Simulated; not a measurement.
Computed with DFT PBE, scalar-relativistic, plane waves, PAW. All cells share a 420 eV cutoff and Γ-centred k meshes spaced at most about 0.3 Å⁻¹ (about 0.25 or finer for metals, 2π included). No spin polarisation.

Temperature and zero-point effects are left out.

Two relaxed structures of SnO:

A.

```xyz
2
Lattice="3.7848 0.0000 0.0000 -1.8924 3.2778 0.0000 0.0000 0.0000 3.0563" Properties=species:S:1:pos:R:3 pbc="T T T"
Sn    0.0000    0.0000    1.5282
O     0.0000    2.1852    1.5282
```

B.

```xyz
4
Lattice="3.8678 0.0000 0.0000 0.0000 3.8678 0.0000 0.0000 0.0000 5.0700" Properties=species:S:1:pos:R:3 pbc="T T T"
Sn    0.0000    1.9339    1.1596
Sn    1.9339    0.0000    3.9104
O     0.0000    0.0000    0.0000
O     1.9339    1.9339    0.0000
```

**Question.** Which is lower in energy, and by how much?

**Answer.** B is lower, by 0.40 eV/atom. A has space group P-6m2 (No. 187), 19.0 Å³/atom and no gap on its mesh; B has the litharge type, space group P4/nmm (No. 129), 19.0 Å³/atom and a gap of 0.50 eV. Counting O atoms around Sn (those within 1.25 times the shortest such distance or 1.15 times the sum of covalent radii, 1.27 where that leaves under three), A has Sn 3 and B has Sn 4. Origin: A, invented; B, reached from a cell as deposited in COD, among other starts. Shaken at random and relaxed again, B came back. Checks on B: phonons real on a 2×2×1 q mesh, imaginary between its points (to 49i cm⁻¹, which can come from the interpolation).

Weakly bound directions are ill-defined at this level, which has no dispersion term (P4/nmm), and this can change margins and order among such cells. Kohn–Sham gaps at this level usually fall short of measured ones. The zero gap of P-6m2 may come from the functional, which often closes small gaps. Cells without such a test can be saddle points.
